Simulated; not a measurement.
TeO2 (P4_12_12) from a database of computed structures: a single-point calculation in a PAW code (r2SCAN). The cell was relaxed with r2SCAN and then strained (isotropic +1.0 % on every length), with the atoms relaxed again with r2SCAN; k points keep the names of the unstrained zone.

Input file:
```yaml
crystal:
  lattice:
    - [4.8929386214, 0.0, 0.0]
    - [0.0, 4.8929386214, 0.0]
    - [0.0, 0.0, 7.7809777368]
  atoms:
    - { symbol: Te, position: [0.965060426, 0.965060426, 0.5] }
    - { symbol: Te, position: [0.534939574, 0.465060426, 0.75] }
    - { symbol: Te, position: [0.465060426, 0.534939574, 0.25] }
    - { symbol: Te, position: [0.034939574, 0.034939574, 0.0] }
    - { symbol: O, position: [0.7350550832, 0.8597678016, 0.3177915591] }
    - { symbol: O, position: [0.2649449168, 0.1402321984, 0.8177915591] }
    - { symbol: O, position: [0.8597678016, 0.7350550832, 0.6822084409] }
    - { symbol: O, position: [0.3597678016, 0.7649449168, 0.0677915591] }
    - { symbol: O, position: [0.1402321984, 0.2649449168, 0.1822084409] }
    - { symbol: O, position: [0.2350550832, 0.6402321984, 0.4322084409] }
    - { symbol: O, position: [0.7649449168, 0.3597678016, 0.9322084409] }
    - { symbol: O, position: [0.6402321984, 0.2350550832, 0.5677915591] }
kpoints:
  mp_grid: { grid: [6, 6, 4] }
  band_path:
    path:
      - [0.0, 0.0, 0.0]
      - [0.0, 0.5, 0.0]
      - [0.5, 0.5, 0.0]
      - [0.0, 0.0, 0.5]
      - [0.0, 0.5, 0.5]
      - [0.5, 0.5, 0.5]
      - [0.0, 0.328125, 0.0]
      - [0.25, 0.25, 0.0]
    npoints: 1
hamiltonian:
  xc: r2scan
scf:
  occupations: { method: fixed }
  n_extra_bands: 7
output:
  forces: true
  stress: true
  eigenvalues: true
```

Wall time 12 s on 1 × NVIDIA H100 80GB HBM3 with 2 threads of AMD EPYC 7R13 Processor (Zen 3), on a shared host; peak host memory 1.2 GiB.

The output, standing remarks left out:
```
Functional definition: r2SCAN
Crystal: 12 atoms, lattice volume = 186.283 Å³
Basis set: ecut = 500 eV, 4717 PW (Γ)
Bands: 63, of which v1, the nominal top of the filled ones, is band 56 counted from 1 (55 counted from 0)
Symmetry: 8 space group operations
Space group: P41212 (ITA 92)
k-points: 30 of 144 (time reversal used)
SCF 1 converged in 8 iterations: F = -32519.815040 eV  dr2 = 2.30e-9
NSCF: frozen V_eff on 8 k-points
SCF converged after 8 iterations
Free energy (F): -32519.815040 eV
Fermi energy:    7.017789 eV
--- Forces (eV/Å), atoms counted from 1 ---
  atom   1  Te      0.00154      0.00154      0.00000
  atom   2  Te    -0.00154      0.00154      0.00000
  atom   3  Te      0.00154    -0.00154      0.00000
  atom   4  Te    -0.00154    -0.00154      0.00000
  atom   5  O     -0.00248      0.00322      0.00095
  atom   6  O       0.00248    -0.00322      0.00095
  atom   7  O       0.00322    -0.00248    -0.00095
  atom   8  O       0.00322      0.00248      0.00095
  atom   9  O     -0.00322      0.00248    -0.00095
  atom  10  O     -0.00248    -0.00322    -0.00095
  atom  11  O       0.00248      0.00322    -0.00095
  atom  12  O     -0.00322    -0.00248      0.00095
--- Stress (GPa, compression-positive) ---
       -1.019514       0.000000       0.000000
        0.000000      -1.019514       0.000000
        0.000000       0.000000      -1.125395
  P = ⅓ Tr σ = -1.0548 GPa (-10.548 kbar)
```

bands.tsv, columns around the gap (it counts bands from 0):
```tsv
# k_distance	band_51	band_52	band_53	band_54	band_55	band_56	band_57	band_58	band_59
# fermi_ev = 7.017789
# [0, 0, 0] at k_distance = 0.000000
# [0, 0.5, 0] at k_distance = 0.642067
# [0.5, 0.5, 0] at k_distance = 1.284133
# [0, 0, 0.5] at k_distance = 2.277871
# [0, 0.5, 0.5] at k_distance = 2.919938
# [0.5, 0.5, 0.5] at k_distance = 3.562005
# [0, 0.328125, 0] at k_distance = 4.351928
# [0.25, 0.25, 0] at k_distance = 4.688272
# levels_relative_to = fermi_ev
0.000	-1.387	-0.942	-0.942	-0.918	-0.160	3.613	4.720	4.836	4.836
0.642	-1.349	-0.902	-0.902	-0.159	-0.159	3.763	3.763	4.846	4.846
1.284	-1.533	-1.192	-1.192	-0.421	-0.421	4.007	4.007	4.900	4.900
2.278	-1.060	-0.830	-0.830	-0.387	-0.387	4.281	4.281	5.096	5.096
2.920	-1.208	-0.673	-0.673	-0.462	-0.462	4.159	4.159	4.170	4.170
3.562	-1.456	-0.824	-0.824	-0.824	-0.824	4.516	4.516	4.516	4.516
4.352	-1.212	-1.135	-0.768	-0.531	0.001	3.631	4.050	4.593	5.142
4.688	-1.303	-1.165	-0.646	-0.392	-0.070	3.401	4.522	4.582	5.069
```
In order the rows are Γ, X, M, Z, R, A, Γ–X (0.66), Γ–M (0.50).

r2SCAN gives an indirect gap of 3.40 eV, from Γ–X (0.66 of the way from Γ) to Γ–M (0.50 of the way from Γ); the least direct gap is 3.47 eV at Γ–M (0.50 of the way from Γ). The gap is the least over the mesh and the extra points. At this geometry r2SCAN finds -1.05 GPa, compression counted positive: its own equilibrium volume is smaller.

Calculated for a static, non-magnetic cell.

Spin-orbit coupling is left out, which matters wherever the heavy atoms make up the band edges.
